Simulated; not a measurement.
# NbIr: stiffness from a series of strains

```xyz
2
Lattice="2.8480 0.0000 0.0000 0.0000 2.8480 0.0000 0.0000 0.0000 3.8630" Properties=species:S:1:pos:R:3 pbc="T T T"
Nb    1.4240    1.4240    1.9315
Ir    0.0000    0.0000    0.0000
```

Atoms are numbered in the order listed.

The cell comes from COD entry 2310164, which wasn't checked; take it as a given geometry.

No spin–orbit coupling, which matters for the heavy atoms here.

Level of theory: DFT, LDA, all-electron LAPW, scalar-relativistic.

Numerical set-up: a Γ-centred 14×14×11 k mesh, Fermi–Dirac smearing of 0.08 eV, basis error target 0.25 meV/atom, no spin polarisation.

The strain is applied along the Cartesian axes of the cell as listed (γ is the engineering shear, twice εxy = εyz = εzx). Fractional coordinates are held (clamped ions).

σ is the change of stress from the unstrained cell, whose pressure is -6.69 GPa (positive in compression); in σ tension is positive, so slopes are stress–strain coefficients at that pressure. In a metal the k mesh adds noise.

Only quantities that a quadratic follows smoothly over the whole series are listed; rougher ones are left out.

```csv
γ,σxy (GPa),σyz (GPa)
-0.0200,-1.08,-2.73
0.0000,0.00,0.00
0.0100,0.54,1.34
0.0200,1.05,2.68
```

Q: Fit the series and read off the stiffness at zero strain.

A: Least-squares fits y = p0 + p1 x + p2 x² to the rows give σxy (GPa): p1 = 53.3, p2 = -48; σyz (GPa): p1 = 135, p2 = -57.

Q: One run, at γ = -0.0100, is withheld. Predict its row.

A: The fits give -0.53, -1.36; the run gave -0.54, -1.35.

Run times: 5 timed runs behind this (inputs of 2 atoms) took 65 s to 4.1 min of wall time each (median 3 min), on one thread of AMD EPYC 9R45 (Zen 5) or Intel Xeon 6975P-C (Granite Rapids). Launch command: `dft run input.yaml --threads 1 --pin off --max-ram 3072MiB --backend cpu --events-out ev --progress --plain --runs-dir out`. The hosts were shared, and the program was a development build.
